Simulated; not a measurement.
Input for the program (plane-wave DFT), ScRu:

```yaml
crystal:
  lattice:
    - [3.1985335, 0.0, 0.0]
    - [0.0, 3.1985335, 0.0]
    - [0.0, 0.0, 3.1985335]
  atoms:
    - { symbol: Sc, position: [0.5, 0.5, 0.5] }
    - { symbol: Ru, position: [0.0, 0.0, 0.0] }
total_charge: 0.5
basis:
  ecutwfc: 130.0
kpoints:
  mp_grid: { grid: [4, 4, 4], shift: [0.25, 0.25, 0.25] }
hamiltonian:
  xc: pbesol
scf:
  occupations: { method: gaussian, width: 0.1 }
  max_iter: 40
output:
  forces: true
  stress: true
  eigenvalues: true
accuracy: low
```

Command:

```bash
dft run input.yaml --threads 1 --pin off --max-ram 1331MiB --backend cpu --events-out ev --progress --plain --runs-dir out
```

Output, shortened (HF is the Harris–Foulkes energy, dr2 the density residual in eV):

```text
Warning: basis.ecutwfc = 130 eV is below the records' recommended 420 eV, and the density's cutoff is lower with it unless basis.ecutrho_ratio is high enough to keep the records' density cutoff: compare with a run at a higher cutoff
Warning: crystal.symmetry: narrowed to the stabiliser of the k-point mesh — unitary ops 48 → 12; excluded 36 operations that carry the 4×4×4 mesh (shift [0.25, 0.25, 0.25]) neither onto itself nor onto its reverse (the run samples exactly the mesh kpoints.mp_grid names, as under crystal.symmetry.detect: false, and its converged state has the mesh's symmetry, not the crystal's …
Pseudopotential: Sc, paw, valence charge 11, recommended cutoff 420 eV (normal)
Pseudopotential: Ru, paw, valence charge 16, recommended cutoff 420 eV (normal)
Crystal: 2 atoms, lattice volume = 32.723 Å³
Basis set: ecut = 130 eV, 93 PW (Γ), exchange–correlation on 24×24×24 points (8 copies of the dense FFT grid, shifted against one another)
Bands: 18, of which v1, the nominal top of the filled ones, is band 13 counted from 1 (12 counted from 0)
Symmetry: 12 space group operations
k-points: 20 of 64
PAW frozen core: Sc, regenerated for the run's functional, and the local potential with it (the file was generated under x = pbe(κ = 0.804, μ = 0.2195), c = pbe(β = 0.0667))
PAW frozen core: Ru, regenerated for the run's functional, and the local potential with it (the file was generated under x = pbe(κ = 0.804, μ = 0.2195), c = pbe(β = 0.0667))
Initial density: superposition of atomic densities (neutral atoms scaled as one to the charged cell's electrons: chi_scale 0, normalization atom), corrected by the library's trained network
SCF iter   1: HF=-7854.255388 eV  Δρ=4.32e-1  dr2=5.82e1
SCF iter   2: HF=-7843.137337 eV  Δρ=3.11e-1  dr2=3.69e1
SCF iter   3: HF=-7832.112139 eV  Δρ=8.21e-2  dr2=3.15e0
SCF iter   4: HF=-7831.318167 eV  Δρ=1.25e-2  dr2=8.20e-2
   ...
SCF iter   7: HF=-7831.299767 eV  Δρ=1.01e-4  dr2=3.10e-6
SCF iter   8: HF=-7831.299767 eV  Δρ=3.87e-5  dr2=4.34e-7
SCF iter   9: F=-7831.299767 eV  HF=-7831.299767 eV  Δρ=1.46e-5  dr2=8.36e-8
SCF 1 converged in 9 iterations: F = -7831.299767 eV  dr2 = 8.36e-8
SCF converged after 9 iterations
Free energy (F): -7831.299767 eV
E sigma→0 (E₀):  -7831.292726 eV
Entropy (-TS):   -0.014083 eV (-7.041 meV/atom)
Fermi energy:    16.571797 eV
--- Forces (eV/Å), atoms counted from 1 ---
  atom   1  Sc     0.00000000    -0.00000000    -0.00000000
  atom   2  Ru    -0.00000000     0.00000000    -0.00000000
--- Stress (GPa, compression-positive) ---
      -91.075270      -1.259431      -1.259431
       -1.259431     -91.075270      -1.259431
       -1.259431      -1.259431     -91.075270
  P = ⅓ Tr σ = -91.0753 GPa (-910.753 kbar)
```

The inputs are trials, many of them unsound on purpose. Their numbers show the effect of the settings and aren't properties of the material. The charged cell sits in a uniform compensating background.

Wall-clock times with 2 atoms in the input: PBEsol single point, 1.9 s; PBE single point, 2.6 s. They ran on one thread (processor not recorded). This isn't a like-for-like benchmark. The program was a development build.
